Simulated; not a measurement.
# Al2S3O12 — ¹⁷O NMR of the central transition

Cell: a computed structure from the Materials Project (it need not be an observed phase), atoms as given.

Space group R-3c:H (No. 167); a = 8.2711, c = 21.4744 Å, γ = 120.00°.

```csv
site,Wyckoff,site symmetry,x,y,z
Al,12c,3.,0.0000,0.0000,0.8543
S,18e,.2,0.9559,0.3333,0.0833
O11,36f,1,0.2064,0.0356,0.8057
O23,36f,1,0.0257,0.8326,0.9077
```

One atom of each set is listed; the run and its k-mesh use a cell of 34 atoms with edges of 8.60, 8.60, 8.60 Å.

Method: Kohn–Sham DFT, r2SCAN, plane waves and PAW, scalar-relativistic, 500 eV cutoff, Γ-centred 4×4×4 k-points, Fermi–Dirac smearing 0.02 eV.

¹⁷O has I = 5/2 and Q = -25.58 mb (Pyykkö 2018); at 14.1 T its Larmor frequency is ν₀ = 81.4 MHz. Only the quadrupole interaction is simulated: positions count from each site's isotropic chemical shift, and J coupling is left out, as are shift anisotropy and dipolar coupling, which fast spinning averages.

Problem. Simulate the second-order pattern (fast magic-angle spinning, Gaussian broadening 0.6 kHz) of site O11 (1 S at 1.48 Å, 1 Al at 1.89 Å, angle 152°).

Solution. The calculation gives C_Q = -9.59 MHz and η = 0.07, so ν_Q = 1.44 MHz and the centre of gravity lies at -83.4 ppm (-6.79 kHz).

```csv
offset (kHz),height
-17.72,0
-17.29,1
-16.87,3
-16.44,5
-16.02,5
-15.59,5
-15.17,6
-14.74,6
-14.31,6
-13.89,6
-13.46,6
-13.04,6
-12.61,6
-12.19,7
-11.76,7
-11.34,11
-10.91,38
-10.49,76
-10.06,75
-9.64,57
-9.21,48
-8.78,44
-8.36,41
-7.93,40
-7.51,39
-7.08,39
-6.66,39
-6.23,39
-5.81,40
-5.38,42
-4.96,44
-4.53,47
-4.10,52
-3.68,60
-3.25,77
-2.83,100
-2.40,80
-1.98,28
-1.55,2
-1.13,0
```

At O11 V_zz points along the shorter of its two bonds, to S (within 4°).

The largest force is 0.3 eV/Å, so the atoms aren't at the calculated equilibrium and relaxing them would move these values.

Timing: the run behind this (34 atoms in its input) took 2.4 min of wall time on one thread of Intel Xeon Platinum 8259CL (Skylake/Cascade Lake). Command: `dft run input.yaml --threads 1 --pin off --max-ram 2560MiB --backend cpu --events-out ev --progress --plain --runs-dir out`. The host was shared with other jobs. The program was a development build.
